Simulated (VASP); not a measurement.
Runs of VASP 6.6.1 on SnP. Symmetry: I4mm, No. 107, tetragonal system. Conventional cell: a = 3.841 Å, b = 3.841 Å, c = 6.070 Å, α = 90.00°, β = 90.00°, γ = 90.00°. Around Sn (site symmetry 4mm) lie 5 P at 2.61 to 2.75 Å. P (site symmetry 4mm) has 5 Sn at 2.61 to 2.75 Å as nearest neighbours. The cell comes from a database or a generator and needn't be the stable form of this composition.

```tsv
cell	gap on the mesh (eV)	pressure (GPa)	largest force (eV/Å)
volume scaled by 1.04	none	-1.3	0.02
volume scaled by 1.02	none	0.0	(a)
as given	none	(c)	0.12
volume scaled by 0.96	none	(b)	0.24
```

Alike in all rows: task single point; level PBE; potentials or basis VASP PAW PBE potentials, release 64 (Sn_d, P); no spin polarisation; k mesh 10 × 10 × 10; cutoff (eV) 520; smearing fermi-dirac 0.05 eV.

Question: Estimate the missing entries.

Answer: (a) 0.07; (b) 4.8; (c) 1.4.

A k mesh can miss the band edges, and the runs leave out spin-orbit coupling on Sn.

A gap of «none» marks a metal or a gap under the smearing width.

Cost: 4 timed runs behind this (PBE single point; inputs of 2 atoms) took 52 to 71 s of wall time each, on one MPI rank of Intel Xeon Platinum 8559C (Emerald Rapids). Launch command: `mpirun -np 1 vasp_std > vasp.out`. The hosts were shared with other jobs, which can slow a run.
